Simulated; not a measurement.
FeNi (Tetrataenite):

```xyz
2
Lattice="2.5330 0.0000 0.0000 0.0000 2.5330 0.0000 0.0000 0.0000 3.5820" Properties=species:S:1:pos:R:3 pbc="T T T"
Ni    1.2665    1.2665    1.7910
Fe    0.0000    0.0000    0.0000
```

Base run:

| Item | Value |
| --- | --- |
| Program | unnamed code |
| Functional | LDA |
| Potentials or basis | all-electron LAPW, scalar-relativistic |
| Cutoff | 298 eV (chosen from the basis error) |
| Basis error allowed | 0.001 eV/atom |
| k mesh | 10 × 10 × 8 |
| Occupations | fermi-dirac, width 0.05 eV |
| Spin | collinear spin, ferromagnetic start |
| Starting moments | [1.0, 3.0] μB |

Its results: pressure -19.2 GPa; net moment 3.27 μB per cell; site moments Ni +0.66; Fe +2.66 μB.

**Question.** The run is repeated on the same cell with these changes: functional from LDA to r2SCAN. What comes out?

**Answer.** Pressure -5.9 GPa; net moment 3.52 μB per cell; site moments Ni +0.69; Fe +2.98 μB.

Wall time of the runs with 2 atoms in the input: LDA band structure, 33 s; r2SCAN band structure, 64 s. They ran on 2 threads of Arm Neoverse V2. The times give a sense of scale, and aren't a controlled comparison. The hosts were shared, and the program was a development build.
